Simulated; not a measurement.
## What is wrong with this input? (AlNi)

Someone meant to compute AlNi with PBEsol, plane waves and PAW and wrote this input.

```yaml
crystal:
  lattice:
    - [1.938694, -1.95319015, 0.0]
    - [1.938694, 1.95319015, 0.0]
    - [0.0, 0.0, 3.0994300413]
  atoms:
    - { symbol: Al, position: [0.0, 0.0, 0.0], spin: 2.0 }
    - { symbol: Ni, position: [0.5, 0.5, 0.5] }
basis:
  ecutwfc: 420
kpoints:
  mp_grid: { grid: [16, 16, 14] }
hamiltonian:
  xc: pbesol
scf:
  occupations: { method: gaussian, width: 0.1 }
output:
  forces: true
  stress: true
  eigenvalues: true
  populations: true
magnetization:
  spin_polarized: false
```

Command:

```bash
dft run input.yaml --threads 1 --pin off --max-ram 2560MiB --backend cpu --events-out ev --progress --plain --runs-dir out
```

The program printed:

```text
Error: inconsistent input (magnetization.spin_polarized): false but per-atom `spin:`, `per_species`, `initial_magnetization`, `magnetic_field`, or `spin_locking` is set
```

Task: Why did this happen?

Result: The fault is starting moments without spin polarisation. Moments need two spin channels. The cure is the moments removed, as this run is meant to be without spin (a magnetic crystal would need spin polarisation switched on instead).

Mended input, as a difference:

```diff
 crystal:
   atoms:
-    - { symbol: Al, position: [0.0, 0.0, 0.0], spin: 2.0 }
+    - { symbol: Al, position: [0.0, 0.0, 0.0] }
-magnetization:
-  spin_polarized: false
```

With the mended input the run converges and gives a pressure of 0.35 GPa, no gap.

The mended run took 6.2 s on 1 thread of Intel(R) Xeon(R) 6975P-C (Granite Rapids), with other jobs on the host, peak memory 0.47 GiB.